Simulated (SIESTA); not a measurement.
Input of a SIESTA 5.4.2 run:

File TaRu.fdf:

```
SystemName                      TaRu
SystemLabel                     TaRu
NumberOfSpecies                 2
NumberOfAtoms                   2
%block ChemicalSpeciesLabel
  1  73 Ta
  2  44 Ru
%endblock ChemicalSpeciesLabel

LatticeConstant                 1.0 Ang
%block LatticeVectors
     1.6541220000    -2.3416130000     0.0000000000
     1.6541220000     2.3416130000     0.0000000000
     0.0000000000     0.0000000000     4.1624230000
%endblock LatticeVectors
AtomicCoordinatesFormat         Fractional
%block AtomicCoordinatesAndAtomicSpecies
     0.5082850000     0.5093980000     0.4959540000  1  Ta
     0.0104280000    -0.0221210000    -0.0138380000  2  Ru
%endblock AtomicCoordinatesAndAtomicSpecies

%block kgrid.MonkhorstPack
   10   0   0  0.0
    0  10   0  0.0
    0   0   7  0.0
%endblock kgrid.MonkhorstPack
XC.Functional                   GGA
XC.Authors                      PBE
PAO.BasisSize                   DZP
PAO.EnergyShift                 0.003 Ry
Mesh.Cutoff                     800 Ry
OccupationFunction              FD
ElectronicTemperature           0.05 eV
MaxSCFIterations                120
SCF.MustConverge                false
SCF.Mixer.Method                Pulay
SCF.Mixer.Weight                0.25
SCF.Mixer.History               8
SCF.DM.Tolerance                5.0e-05
SCF.H.Tolerance                 1.0e-03 eV
WriteForces                     true
Charge.Mulliken                 end
%block PAO.Basis
  Ta 5
  n=5 0 2
    3.138 0.000
  n=6 0 2
    7.733 0.000
  n=5 1 2
    3.782 0.000
  n=6 1 1
    7.733
  n=5 2 2
    7.181 0.000
  Ru 5
  n=4 0 2
    2.997 0.000
  n=5 0 2
    8.634 0.000
  n=4 1 2
    3.435 0.000
  n=5 1 1
    8.634
  n=4 2 2
    5.937 0.000
%endblock PAO.Basis
```

Potentials or basis: PseudoDojo 0.4 standard (PBE files), DZP (energy shift 0.003 Ry; two zetas on semicore shells).

Command:

```sh
$ siesta TaRu.fdf > TaRu.out 2>&1
```

(1) What does it give for the pressure?

(2) What does it give for the band gap on the k mesh?

(3) Estimate the largest force.

Results:

(1) 1.8 GPa.

(2) none (metal or under the smearing width).

(3) 0.635 eV/Å.

Caveat: short orbitals over semicore shells can move pressures by several GPa; the basis of atomic orbitals isn't converged, which shifts pressures, moduli and gaps.

Run time: a run of the PBE single point behind this (2 atoms in its input) took 92 s of wall time on one thread of Arm Neoverse V1. The host was shared, so the time is rough.
